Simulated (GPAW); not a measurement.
YSb:

```
Sb Y
1.0
     0.00000    3.09500    3.09500
     3.09500    0.00000    3.09500
     3.09500    3.09500    0.00000
Sb Y
1 1
Direct
  0.00000 0.00000 0.00000
  0.50000 0.50000 0.50000
```

```yaml
Program: GPAW 26.7.0
Task: relaxation of cell and atoms
Functional: PBE
Dispersion: D3(BJ)
Potentials_or_basis: GPAW PAW data sets (gpaw-data 1.2.1)
Cutoff: 600 eV
Basis: pw
k_mesh: 8 × 8 × 8
Occupations: fermi-dirac, width 0.05 eV
Spin: no spin polarisation
```

At the start: pressure -2.1 GPa; volume 29.65 Å³/atom.

Q: How do energy, volume and symmetry change on relaxing?

A: Over 3 steps the energy falls by 6.7 meV/atom and the volume is 28.61 Å³/atom (-3.5 %); space group Fm-3m (No. 225, to 0.05 Å).

The path:
| step | energy change (eV) | largest force (eV/Å) | pressure (GPa) | volume (Å³) |
| --- | --- | --- | --- | --- |
| 1 | 0.0000 | 0.0000 | -2.13 | 59.29 |
| 2 | -0.0057 | 0.0000 | -1.64 | 58.80 |
| 3 | -0.0134 | 0.0000 | 0.06 | 57.21 |

Final structure:
```cif
data_structure
_symmetry_space_group_name_H-M 'P 1'
_symmetry_Int_Tables_number 1
_cell_length_a 4.3252
_cell_length_b 4.3252
_cell_length_c 4.3252
_cell_angle_alpha 60.000
_cell_angle_beta 60.000
_cell_angle_gamma 60.000
_cell_volume 57.21
loop_
_atom_site_label
_atom_site_type_symbol
_atom_site_fract_x
_atom_site_fract_y
_atom_site_fract_z
_atom_site_occupancy
Sb1 Sb 0.00000 0.00000 0.00000 1
Y1 Y 0.50000 0.50000 0.50000 1
```

Caveat: the real-space grid changes only in steps as the cell moves; pairwise dispersion overbinds metals, which lowers pressure and volume.

Run time: the PBE+D3(BJ) cell relaxation behind this (2 atoms in its input) needed 53 s of wall time on one thread of Arm Neoverse V2. The host was shared with other jobs, which can slow a run.
